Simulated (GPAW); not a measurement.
# NbRu (Pm-3m) in GPAW: notebook

The runs below take NbRu through phonons, elastic constants, Fermi surface, density of states, with PBE+D3(BJ), PBEsol, BEEF-vdW, PBE.

All numbers are computed with GPAW 26.7.0; they aren't measurements. Logs are shortened: lines on timing, memory, paths and dates and some standing lists are left out, and cuts for length are marked. The log counts tension as positive stress, the text compression.

## Step 1: The crystal as given

It takes space group Pm-3m (No. 221, cubic). The conventional cell has a = 3.184 Å, b = 3.184 Å, c = 3.184 Å, α = 90.00°, β = 90.00°, γ = 90.00°. Ru (site symmetry m-3m) is surrounded by 8 Nb at 2.76 Å. Nb (site symmetry m-3m) has 8 Ru at 2.76 Å as nearest neighbours.

## Step 2: Phonons, PBE+D3(BJ)

Contents of run.py:

```python
import json
import numpy as np
from ase import Atoms
from ase.calculators.mixing import SumCalculator
from ase.constraints import FixSymmetry
from ase.filters import FrechetCellFilter
from ase.io import write
from ase.optimize import BFGS
from dftd3.ase import DFTD3
from phonopy import Phonopy
from phonopy.structure.atoms import PhonopyAtoms
from gpaw import GPAW, PW

atoms = Atoms(['Ru', 'Nb'],
              cell=[[3.184, 0.0, 0.0],
                    [0.0, 3.184, 0.0],
                    [0.0, 0.0, 3.184]],
              scaled_positions=[[0.5, 0.5, 0.5],
                                [0.0, 0.0, 0.0]],
              pbc=True)

calc = GPAW(mode=PW(600),
            xc='PBE',
            kpts={'size': (8, 8, 8), 'gamma': True},
            occupations={'name': 'fermi-dirac', 'width': 0.05},
            setups={'Nb': '5', 'Ru': '8'},
            nbands=-14,
            convergence={'density': 1e-06, 'eigenstates': 1e-09},
            maxiter=150,
            txt='gpaw.txt')
atoms.calc = SumCalculator([calc, DFTD3(method='pbe', damping='d3bj')])
atoms.set_constraint(FixSymmetry(atoms))
BFGS(FrechetCellFilter(atoms), trajectory='relax.traj', logfile='-').run(fmax=0.005, steps=40)
atoms.set_constraint()
energy = atoms.get_potential_energy()
forces = atoms.get_forces()
stress = atoms.get_stress()
calc.write('gs.gpw')
write('result.traj', atoms)
print('Cell:', atoms.cell.cellpar().round(4))
print(atoms.get_scaled_positions().round(5))

def force_constants(scale):
    unit = PhonopyAtoms(symbols=atoms.get_chemical_symbols(), cell=atoms.cell[:] * scale**(1 / 3),
                        scaled_positions=atoms.get_scaled_positions())
    ph = Phonopy(unit, supercell_matrix=np.diag([1, 1, 1]), primitive_matrix=np.eye(3), symprec=1e-4)
    ph.generate_displacements(distance=0.03)
    forces = []
    for i, sc in enumerate(ph.supercells_with_displacements):
        a = Atoms(sc.symbols, cell=sc.cell, scaled_positions=sc.scaled_positions, pbc=True)
        c = GPAW(mode=PW(510),
                 xc='PBE',
                 kpts={'size': (8, 8, 8), 'gamma': True},
                 occupations={'name': 'fermi-dirac', 'width': 0.05},
                 setups={'Nb': '5', 'Ru': '8'},
                 nbands=-14,
                 convergence={'density': 1e-06, 'eigenstates': 1e-09},
                 maxiter=150,
                 txt=f'disp-{scale:.3f}-{i:02d}.txt')
        a.calc = SumCalculator([c, DFTD3(method='pbe', damping='d3bj')])
        f = a.get_forces()
        forces.append(f - f.mean(axis=0))
        print(f'displacement {i}: drift', f.mean(axis=0).round(5), flush=True)
    ph.forces = forces
    ph.produce_force_constants()
    ph.symmetrize_force_constants()
    return ph

qpoints = [[0.0, 0.0, 0.0]]
results = {}
for scale in [1.0]:
    ph = force_constants(scale)
    ph.run_qpoints(qpoints)
    nu = ph.qpoints.frequencies * 33.35641  # THz to cm^-1
    results[f'{scale:.3f}'] = nu.tolist()
    for qp, f in zip(qpoints, nu):
        print(scale, np.round(qp, 4), f.round(2))
json.dump(results, open('phonons.json', 'w'))
```

Potentials or basis: GPAW PAW data sets (gpaw-data 1.2.1), other valence, pw.

The run is started by

```
> OMP_NUM_THREADS=1 python run.py
```

gpaw.txt:

```text
__  _  _
 | _ |_)|_||  |
 |__||  | ||/\| - 26.7.0

Input parameters:
  mode=PW(ecut=600.0),
  convergence={'density': 1e-06, 'eigenstates': 1e-09},
  kpts=MonkhorstPack(size=(8, 8, 8), gamma=True),
  maxiter=150,
  nbands=-14,
  occupations=Occupations(name='fermi-dirac', width=0.05),
  setups={'Nb': '5', 'Ru': '8'},
  xc=XC(name='PBE')

Diagonalizing LCAO Hamiltonian
Converting LCAO to pw mode
   .-------.
  /|       |
 * |       |
 | |  Ru   |
 | .-------.
 |/       /
 Nb------*

Atoms  # Å, Bohr magnetons
|   | symbol |         x |         y |         z |    initial magnetic moments |
|---|--------|-----------|-----------|-----------|-----------------------------|
| 0 |     Ru |  1.592000 |  1.592000 |  1.592000 | ( 0.0000,  0.0000,  0.0000) |
| 1 |     Nb | -0.000000 | -0.000000 | -0.000000 | ( 0.0000,  0.0000,  0.0000) |

Unit cell  # Å
| periodic |        x |        y |        z |  lengths |    angles |
|----------|----------|----------|----------|----------|-----------|
|      yes | 3.184000 | 0.000000 | 0.000000 | 3.184000 | 90.000000 |
|      yes | 0.000000 | 3.184000 | 0.000000 | 3.184000 | 90.000000 |
|      yes | 0.000000 | 0.000000 | 3.184000 | 3.184000 | 90.000000 |

Number of symmetries: 48
Symmetry operations  # r_c * U_cc + t_c -> r_c
|    | kind |            matrix            |
|----|------|------------------------------|
|  0 |  E   |  1, 0, 0,  0, 1, 0,  0, 0, 1 |
|  1 |  σ   |  1, 0, 0,  0, 1, 0,  0, 0,-1 |
|  2 |  σ   |  1, 0, 0,  0, 0, 1,  0, 1, 0 |
|  3 |  C4  |  1, 0, 0,  0, 0, 1,  0,-1, 0 |
|  4 |  C4  |  1, 0, 0,  0, 0,-1,  0, 1, 0 |
|  5 |  σ   |  1, 0, 0,  0, 0,-1,  0,-1, 0 |
|  6 |  σ   |  1, 0, 0,  0,-1, 0,  0, 0, 1 |
|  7 |  C2  |  1, 0, 0,  0,-1, 0,  0, 0,-1 |
|  8 |  σ   |  0, 1, 0,  1, 0, 0,  0, 0, 1 |
|  9 |  C2  |  0, 1, 0,  1, 0, 0,  0, 0,-1 |
| 10 |  C3  |  0, 1, 0,  0, 0, 1,  1, 0, 0 |
| 11 |  S6  |  0, 1, 0,  0, 0, 1, -1, 0, 0 |
| 12 |  S6  |  0, 1, 0,  0, 0,-1,  1, 0, 0 |
| 13 |  C3  |  0, 1, 0,  0, 0,-1, -1, 0, 0 |
| 14 |  C4  |  0, 1, 0, -1, 0, 0,  0, 0, 1 |
| 15 |  S4  |  0, 1, 0, -1, 0, 0,  0, 0,-1 |
| 16 |  C3  |  0, 0, 1,  1, 0, 0,  0, 1, 0 |
| 17 |  S6  |  0, 0, 1,  1, 0, 0,  0,-1, 0 |
| 18 |  σ   |  0, 0, 1,  0, 1, 0,  1, 0, 0 |
| 19 |  C4  |  0, 0, 1,  0, 1, 0, -1, 0, 0 |
| 20 |  C2  |  0, 0, 1,  0,-1, 0,  1, 0, 0 |
| 21 |  S4  |  0, 0, 1,  0,-1, 0, -1, 0, 0 |
[... 214 lines left out ...]
No gap
No difference between direct/indirect transitions

Stress tensor  # eV/Ang^3
|         x |         y |         z |
|-----------|-----------|-----------|
| -0.005980 |  0.000000 |  0.000000 |
|  0.000000 | -0.005980 |  0.000000 |
|  0.000000 |  0.000000 | -0.005980 |

Forces  # eV/Ang
|        x |        y |        z |
|----------|----------|----------|
| -0.00000 |  0.00000 |  0.00000 |  # Ru   0
| -0.00000 | -0.00000 | -0.00000 |  # Nb   1

Interpolating wave functions to new cell

            Ru

       Nb

Atoms  # Å, Bohr magnetons
|   | symbol |         x |         y |         z |    initial magnetic moments |
|---|--------|-----------|-----------|-----------|-----------------------------|
| 0 |     Ru |  1.585278 |  1.585278 |  1.585278 | ( 0.0000,  0.0000,  0.0000) |
| 1 |     Nb | -0.000000 | -0.000000 | -0.000000 | ( 0.0000,  0.0000,  0.0000) |

Unit cell  # Å
| periodic |        x |         y |        z |  lengths |    angles |
|----------|----------|-----------|----------|----------|-----------|
|      yes | 3.170557 |  0.000000 | 0.000000 | 3.170557 | 90.000000 |
|      yes | 0.000000 |  3.170557 | 0.000000 | 3.170557 | 90.000000 |
|      yes | 0.000000 | -0.000000 | 3.170557 | 3.170557 | 90.000000 |

Number of symmetries: 48
Symmetry operations  # r_c * U_cc + t_c -> r_c
|    | kind |            matrix            |
|----|------|------------------------------|
|  0 |  E   |  1, 0, 0,  0, 1, 0,  0, 0, 1 |
|  1 |  σ   |  1, 0, 0,  0, 1, 0,  0, 0,-1 |
|  2 |  σ   |  1, 0, 0,  0, 0, 1,  0, 1, 0 |
|  3 |  C4  |  1, 0, 0,  0, 0, 1,  0,-1, 0 |
|  4 |  C4  |  1, 0, 0,  0, 0,-1,  0, 1, 0 |
|  5 |  σ   |  1, 0, 0,  0, 0,-1,  0,-1, 0 |
|  6 |  σ   |  1, 0, 0,  0,-1, 0,  0, 0, 1 |
|  7 |  C2  |  1, 0, 0,  0,-1, 0,  0, 0,-1 |
|  8 |  σ   |  0, 1, 0,  1, 0, 0,  0, 0, 1 |
|  9 |  C2  |  0, 1, 0,  1, 0, 0,  0, 0,-1 |
| 10 |  C3  |  0, 1, 0,  0, 0, 1,  1, 0, 0 |
| 11 |  S6  |  0, 1, 0,  0, 0, 1, -1, 0, 0 |
| 12 |  S6  |  0, 1, 0,  0, 0,-1,  1, 0, 0 |
| 13 |  C3  |  0, 1, 0,  0, 0,-1, -1, 0, 0 |
| 14 |  C4  |  0, 1, 0, -1, 0, 0,  0, 0, 1 |
| 15 |  S4  |  0, 1, 0, -1, 0, 0,  0, 0,-1 |
| 16 |  C3  |  0, 0, 1,  1, 0, 0,  0, 1, 0 |
| 17 |  S6  |  0, 0, 1,  1, 0, 0,  0,-1, 0 |
| 18 |  σ   |  0, 0, 1,  0, 1, 0,  1, 0, 0 |
| 19 |  C4  |  0, 0, 1,  0, 1, 0, -1, 0, 0 |
| 20 |  C2  |  0, 0, 1,  0,-1, 0,  1, 0, 0 |
| 21 |  S4  |  0, 0, 1,  0,-1, 0, -1, 0, 0 |
[... 213 lines left out ...]
No gap
No difference between direct/indirect transitions

Stress tensor  # eV/Ang^3
|         x |         y |         z |
|-----------|-----------|-----------|
| -0.025541 |  0.000000 |  0.000000 |
|  0.000000 | -0.025541 |  0.000000 |
|  0.000000 |  0.000000 | -0.025541 |

Forces  # eV/Ang
|        x |        y |       z |
|----------|----------|---------|
|  0.00000 |  0.00000 | 0.00000 |  # Ru   0
| -0.00000 | -0.00000 | 0.00000 |  # Nb   1

Interpolating wave functions to new cell

            Ru

       Nb

Atoms  # Å, Bohr magnetons
|   | symbol |         x |         y |         z |    initial magnetic moments |
|---|--------|-----------|-----------|-----------|-----------------------------|
| 0 |     Ru |  1.578812 |  1.578812 |  1.578812 | ( 0.0000,  0.0000,  0.0000) |
| 1 |     Nb | -0.000000 | -0.000000 | -0.000000 | ( 0.0000,  0.0000,  0.0000) |

Unit cell  # Å
| periodic |         x |         y |         z |  lengths |    angles |
|----------|-----------|-----------|-----------|----------|-----------|
|      yes |  3.157623 |  0.000000 |  0.000000 | 3.157623 | 90.000000 |
|      yes | -0.000000 |  3.157623 | -0.000000 | 3.157623 | 90.000000 |
|      yes |  0.000000 | -0.000000 |  3.157623 | 3.157623 | 90.000000 |

Number of symmetries: 48
Symmetry operations  # r_c * U_cc + t_c -> r_c
|    | kind |            matrix            |
|----|------|------------------------------|
|  0 |  E   |  1, 0, 0,  0, 1, 0,  0, 0, 1 |
|  1 |  σ   |  1, 0, 0,  0, 1, 0,  0, 0,-1 |
|  2 |  σ   |  1, 0, 0,  0, 0, 1,  0, 1, 0 |
|  3 |  C4  |  1, 0, 0,  0, 0, 1,  0,-1, 0 |
|  4 |  C4  |  1, 0, 0,  0, 0,-1,  0, 1, 0 |
|  5 |  σ   |  1, 0, 0,  0, 0,-1,  0,-1, 0 |
|  6 |  σ   |  1, 0, 0,  0,-1, 0,  0, 0, 1 |
|  7 |  C2  |  1, 0, 0,  0,-1, 0,  0, 0,-1 |
|  8 |  σ   |  0, 1, 0,  1, 0, 0,  0, 0, 1 |
|  9 |  C2  |  0, 1, 0,  1, 0, 0,  0, 0,-1 |
| 10 |  C3  |  0, 1, 0,  0, 0, 1,  1, 0, 0 |
| 11 |  S6  |  0, 1, 0,  0, 0, 1, -1, 0, 0 |
| 12 |  S6  |  0, 1, 0,  0, 0,-1,  1, 0, 0 |
| 13 |  C3  |  0, 1, 0,  0, 0,-1, -1, 0, 0 |
| 14 |  C4  |  0, 1, 0, -1, 0, 0,  0, 0, 1 |
| 15 |  S4  |  0, 1, 0, -1, 0, 0,  0, 0,-1 |
| 16 |  C3  |  0, 0, 1,  1, 0, 0,  0, 1, 0 |
| 17 |  S6  |  0, 0, 1,  1, 0, 0,  0,-1, 0 |
| 18 |  σ   |  0, 0, 1,  0, 1, 0,  1, 0, 0 |
| 19 |  C4  |  0, 0, 1,  0, 1, 0, -1, 0, 0 |
| 20 |  C2  |  0, 0, 1,  0,-1, 0,  1, 0, 0 |
| 21 |  S4  |  0, 0, 1,  0,-1, 0, -1, 0, 0 |
[... 213 lines left out ...]
No gap
No difference between direct/indirect transitions

Stress tensor  # eV/Ang^3
|         x |         y |         z |
|-----------|-----------|-----------|
| -0.045495 |  0.000000 |  0.000000 |
|  0.000000 | -0.045495 |  0.000000 |
|  0.000000 |  0.000000 | -0.045495 |

Forces  # eV/Ang
|        x |        y |        z |
|----------|----------|----------|
| -0.00000 |  0.00000 |  0.00000 |  # Ru   0
| -0.00000 | -0.00000 | -0.00000 |  # Nb   1

Interpolating wave functions to new cell

            Ru

       Nb

Atoms  # Å, Bohr magnetons
|   | symbol |         x |         y |         z |    initial magnetic moments |
|---|--------|-----------|-----------|-----------|-----------------------------|
| 0 |     Ru |  1.579007 |  1.579007 |  1.579007 | ( 0.0000,  0.0000,  0.0000) |
| 1 |     Nb | -0.000000 | -0.000000 | -0.000000 | ( 0.0000,  0.0000,  0.0000) |

Unit cell  # Å
| periodic |         x |         y |         z |  lengths |    angles |
|----------|-----------|-----------|-----------|----------|-----------|
|      yes |  3.158014 |  0.000000 | -0.000000 | 3.158014 | 90.000000 |
|      yes | -0.000000 |  3.158014 | -0.000000 | 3.158014 | 90.000000 |
|      yes |  0.000000 | -0.000000 |  3.158014 | 3.158014 | 90.000000 |

Number of symmetries: 48
Symmetry operations  # r_c * U_cc + t_c -> r_c
|    | kind |            matrix            |
|----|------|------------------------------|
|  0 |  E   |  1, 0, 0,  0, 1, 0,  0, 0, 1 |
|  1 |  σ   |  1, 0, 0,  0, 1, 0,  0, 0,-1 |
|  2 |  σ   |  1, 0, 0,  0, 0, 1,  0, 1, 0 |
|  3 |  C4  |  1, 0, 0,  0, 0, 1,  0,-1, 0 |
|  4 |  C4  |  1, 0, 0,  0, 0,-1,  0, 1, 0 |
|  5 |  σ   |  1, 0, 0,  0, 0,-1,  0,-1, 0 |
|  6 |  σ   |  1, 0, 0,  0,-1, 0,  0, 0, 1 |
|  7 |  C2  |  1, 0, 0,  0,-1, 0,  0, 0,-1 |
|  8 |  σ   |  0, 1, 0,  1, 0, 0,  0, 0, 1 |
|  9 |  C2  |  0, 1, 0,  1, 0, 0,  0, 0,-1 |
| 10 |  C3  |  0, 1, 0,  0, 0, 1,  1, 0, 0 |
| 11 |  S6  |  0, 1, 0,  0, 0, 1, -1, 0, 0 |
| 12 |  S6  |  0, 1, 0,  0, 0,-1,  1, 0, 0 |
| 13 |  C3  |  0, 1, 0,  0, 0,-1, -1, 0, 0 |
| 14 |  C4  |  0, 1, 0, -1, 0, 0,  0, 0, 1 |
| 15 |  S4  |  0, 1, 0, -1, 0, 0,  0, 0,-1 |
| 16 |  C3  |  0, 0, 1,  1, 0, 0,  0, 1, 0 |
| 17 |  S6  |  0, 0, 1,  1, 0, 0,  0,-1, 0 |
| 18 |  σ   |  0, 0, 1,  0, 1, 0,  1, 0, 0 |
| 19 |  C4  |  0, 0, 1,  0, 1, 0, -1, 0, 0 |
| 20 |  C2  |  0, 0, 1,  0,-1, 0,  1, 0, 0 |
| 21 |  S4  |  0, 0, 1,  0,-1, 0, -1, 0, 0 |
[... 153 lines left out ...]
convergence criteria:
- Maximum integral of absolute [dens]ity change: 1e-06 electrons / valence electron
- Maximum integral of absolute [eigenst]ate change: 1e-09 eV^2 / valence electron
- Maximum [total energy] change in last 3 cyles: 0.0005 eV / valence electron
maximum number of iterations: 150

SCF iterations
|iter     | |      energy | eigst |  dens |
|---------|-|-------------|-------|-------|
|iter:   1| |  -19.399339 | -4.07 |       |
|iter:   2| |  -19.399333 | -7.26 | -3.31 |
|iter:   3| |  -19.399330c| -7.49 | -3.52 |
|iter:   4| |  -19.399330c| -7.28 | -3.79 |
|iter:   5| |  -19.399330c| -7.86 | -4.28 |
|iter:   6| |  -19.399330c| -7.71 | -4.55 |
|iter:   7| |  -19.399330c| -8.45 | -4.99 |
|iter:   8| |  -19.399330c| -9.79c| -5.23 |
|iter:   9| |  -19.399330c| -9.92c| -6.34c|

Converged in 9 steps
Energy contributions relative to reference atoms: (reference = -227151.272753)

Energy contributions:
  Kinetic:         -13.452367
  Coulomb:           4.421862
  Zero:              0.564563
  External:          0.000000
  Xc:              -10.917551
  Entropy:          -0.031674
  Spinorbit:         0.000000
  ----------------------------
  Free energy:     -19.415167
  Extrapolated:    -19.399330

dipole moment: (8.595947, 8.595947, 8.595947)  # |e|*Ang
[... 22 lines left out ...]
No gap
No difference between direct/indirect transitions

Stress tensor  # eV/Ang^3
|         x |         y |         z |
|-----------|-----------|-----------|
| -0.044870 |  0.000000 |  0.000000 |
|  0.000000 | -0.044870 |  0.000000 |
|  0.000000 |  0.000000 | -0.044870 |

Forces  # eV/Ang
|       x |       y |       z |
|---------|---------|---------|
| 0.00000 | 0.00000 | 0.00000 |  # Ru   0
| 0.00000 | 0.00000 | 0.00000 |  # Nb   1

# Writing to gs.gpw (mode='')
```

Wall time 2 min (1 thread of Arm Neoverse V2, shared host); peak memory 0.28 GiB.

Results:

* Free energy: -20.7687 eV
* Relaxed volume: 15.75 Å³/atom
* Relaxed cell: a = 3.158 Å, b = 3.158 Å, c = 3.158 Å, α = 90.00°, β = 90.00°, γ = 90.00°
* Space group after relaxing (to 0.05 Å): Pm-3m (No. 221)
* Pressure after relaxing: 0.0 GPa
* Band gap on the k mesh: none (metal or under the smearing width)
* Highest phonon frequency at Γ: 128 cm⁻¹
* Dispersion energy per atom: -0.677 eV

Final structure:
```
Ru Nb
1.0
     3.15801    0.00000    0.00000
     0.00000    3.15801    0.00000
     0.00000    0.00000    3.15801
Ru Nb
1 1
Direct
  0.50000 0.50000 0.50000
  0.00000 0.00000 0.00000
```

Levels at points of the mesh, in eV from the Fermi level:
```tsv
k point	band 3	band 4	band 5	band 6	band 7	band 8	band 9	band 10
(0.00, 0.00, 0.00)	-5.80	-2.32	-2.32	-2.32	0.79	0.79	3.43	3.43
(0.50, 0.00, 0.00)	-3.80	-2.39	-2.20	-2.20	-1.25	-0.26	-0.26	1.06
(0.50, 0.50, 0.00)	-4.00	-4.00	-0.28	0.07	1.13	1.13	1.32	3.20
(0.50, 0.50, 0.50)	-3.49	-2.95	-2.95	-2.95	-0.20	-0.20	3.35	3.35
```

Phonon frequencies in cm⁻¹ (negative: imaginary):
```tsv
q point	frequencies
(0.000, 0.000, 0.000)	0 0 0 128 128 128
```

Caveat: the cutoff is short for stress and forces, so pressures can be off by a GPa or more; pairwise dispersion overbinds metals, which lowers pressure and volume.

(Part 1 of 3 ends here.)
